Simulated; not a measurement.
**TiO2 with yttrium replacing Ti: Gradients around a point defect**

Defect: yttrium replacing Ti, cell charge -1, 36 atoms; a supercell of TiO2 (rutile type, P4_2/mnm) built from a structure deposited in the COD, with the ions relaxed around the defect (PBE).

```cif
data_YTi11O24
_symmetry_space_group_name_H-M 'Pmmm'
_symmetry_Int_Tables_number 47
_cell_length_a 6.4944
_cell_length_b 6.4944
_cell_length_c 8.8722
_cell_angle_alpha 90.000
_cell_angle_beta 90.000
_cell_angle_gamma 90.000
loop_
_atom_site_label
_atom_site_type_symbol
_atom_site_symmetry_multiplicity
_atom_site_Wyckoff_symbol
_atom_site_fract_x
_atom_site_fract_y
_atom_site_fract_z
Y Y 1 a 0.0000 0.0000 0.0000
Ti2 Ti 2 q 0.0000 0.0000 0.3389
Ti4 Ti 1 f 0.5000 0.5000 0.0000
Ti5 Ti 2 t 0.5000 0.5000 0.3343
Ti7 Ti 2 s 0.5000 0.0000 0.1676
Ti8 Ti 1 d 0.5000 0.0000 0.5000
Ti10 Ti 2 r 0.0000 0.5000 0.1699
Ti11 Ti 1 g 0.0000 0.5000 0.5000
O13 O 2 i 0.3207 0.0000 0.0000
O14 O 4 w 0.3051 0.0000 0.3351
O16 O 2 k 0.8053 0.5000 0.0000
O17 O 4 x 0.8004 0.5000 0.3373
O19 O 4 v 0.5000 0.3052 0.1664
O20 O 2 p 0.5000 0.3040 0.5000
O22 O 4 u 0.0000 0.7909 0.1908
O23 O 2 n 0.0000 0.8013 0.5000
```

One atom of each set is listed.

Level of theory: DFT, PBE, plane waves and PAW, scalar-relativistic, 420 eV cutoff, Γ-centred 3×3×2 k-points, Fermi–Dirac smearing 0.01 eV, cell charge -1.

C_Q = eQV_zz/h, which is 24.18 MHz for Q = 1 b and V_zz = 10²¹ V/m²; η = (V_xx − V_yy)/V_zz.

Moments used: Q(17O) = -25.58 mb; Q(47Ti) = 302.0 mb. A dash for C_Q marks nuclei without such a moment.

The last gradient column comes from a run on the pure host: its own cell of 6 atoms at the same lattice, PBE, 7×7×11 k-points, ions relaxed with PBE. Small differences can come from the two k-meshes. Its pressure is 5 GPa.

Task: What gradients do the nuclei at and around the defect feel?

Result: The run is not spin-polarised.

| site | atoms alike | distance (Å) | V_zz (10²¹ V/m²) | η | C_Q (MHz) | V_zz (η) in the pure host |
| --- | --- | --- | --- | --- | --- | --- |
| Y | 1 | 0.00 | 9.96 | 0.58 | – | Ti -1.99 (0.09) |
| O13 | 2 | 2.08 | 1.78 | 0.55 | -1.10 | 2.39 (1.00) |
| O22 | 4 | 2.17 | 2.04 | 0.02 | -1.26 | 2.39 (1.00) |
| Ti2 | 2 | 3.01 | 4.51 | 0.30 | 32.9 | -1.99 (0.09) |
| O16 | 2 | 3.48 | 2.35 | 0.84 | -1.45 | 2.39 (1.00) |
| Ti7 | 2 | 3.57 | -4.28 | 0.42 | -31.3 | -1.99 (0.09) |
| Ti10 | 2 | 3.58 | -4.22 | 0.78 | -30.8 | -1.99 (0.09) |
| Ti8 | 1 | 5.50 | -2.52 | 0.62 | -18.4 | -1.99 (0.09) |
| O20 | 2 | 5.84 | -2.95 | 0.82 | 1.82 | 2.39 (1.00) |

The nearest sites are listed, then the nearest (where missing) and the farthest of each element, and those where the tensor moves most: 9 of 16 sites, with |V_zz| up to 3.42 on the others.

Against the pure host, among the host's own atoms, the gradient tensor moves most on Ti10 at 3.58 Å, by 5.31 along its most changed direction (V_zz from -1.99 to -4.22, now along another axis); on O20, the farthest listed (5.84 Å), it moves by 0.56. On O13, Ti2, Ti10 and O20 the largest value lies along another axis than in the host, so the two V_zz can't be compared directly.

The impurity has 6 O at 2.08–2.17 Å.

The defect repeats with the cell of 36 atoms, so it feels its images. O16, Ti7, Ti10, Ti8 and O20 lie about as near to a second image as to the first, so V_zz and η there (zeros too) aren't those beside a lone defect. The relaxation keeps the site symmetry mmm of the start, so the impurity can't leave its site; a start off the site could end lower. A uniform background compensates the cell's charge. Without spin–orbit coupling (the program notes it for Y) the gradients can shift by some per cent, and by up to a factor of two, as the program warns. The cell keeps the host's lattice, and with the defect in it the PBE pressure is 12 GPa (in a charged cell this depends on the convention for the mean potential).

The relaxation (6 steps) took 3.6 min of wall time (3.6 min of CPU time) and 1 GiB at its peak, on 1 thread of Arm Neoverse V2 (aarch64; 8 cores open to the job, memory cap 3.0 GiB, no GPU), a shared host with a load of 0.6 a core.
